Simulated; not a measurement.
**MnSe: the effect of starting spin order**

MnSe:

```
CELL_PARAMETERS angstrom
0.00000 2.73429 2.73429
2.73429 0.00000 2.73429
2.73429 2.73429 0.00000
ATOMIC_POSITIONS crystal
Se 0.50000 0.50000 0.50000
Mn 0.00000 0.00000 0.00000
```

The cell is a database's computed one.

Alike in all runs:

- Program: an electronic-structure code
- Task: single point
- Functional: PBE
- Potentials or basis: built-in PAW
- Cutoff: 420 eV (not typed: the program's choice for these potentials)
- k mesh: 8 × 8 × 8
- Occupations: fermi-dirac, width 0.05 eV

```csv
starting spin order,spin,starting moments,energy over the lowest run (meV/atom),pressure (GPa),final net moment (μB),final largest site moment (μB)
spin off,no spin polarisation,-,?,?,?,?
fm,"collinear spin, ferromagnetic start","[0.0, 4.0] μB",0.0,-2.5,4.71,4.28
random,"collinear spin, random start","[0.0, 0.34] μB",0.0,-2.5,4.71,4.28
```

Problem. What does the run with starting spin order spin off give?

Solution. Energy over the lowest run 1165.6 meV/atom; pressure -18.3 GPa; final net moment 0.00 μB; final largest site moment 0.00 μB.

Caveats: a cell with one magnetic atom can't hold antiferromagnetic order, which such compounds often take (some runs).

Cost: 3 timed runs behind this (PBE single point; inputs of 2 atoms) took 0.59 to 1.9 s of wall time each, on 2 threads of Intel Xeon Platinum 8488C (Sapphire Rapids). Launch command: `dft run input.yaml --threads 2 --pin off --max-ram 5632MiB --backend cpu --events-out ev --progress --plain --runs-dir out`. The hosts were shared with other jobs. The program was a development build.
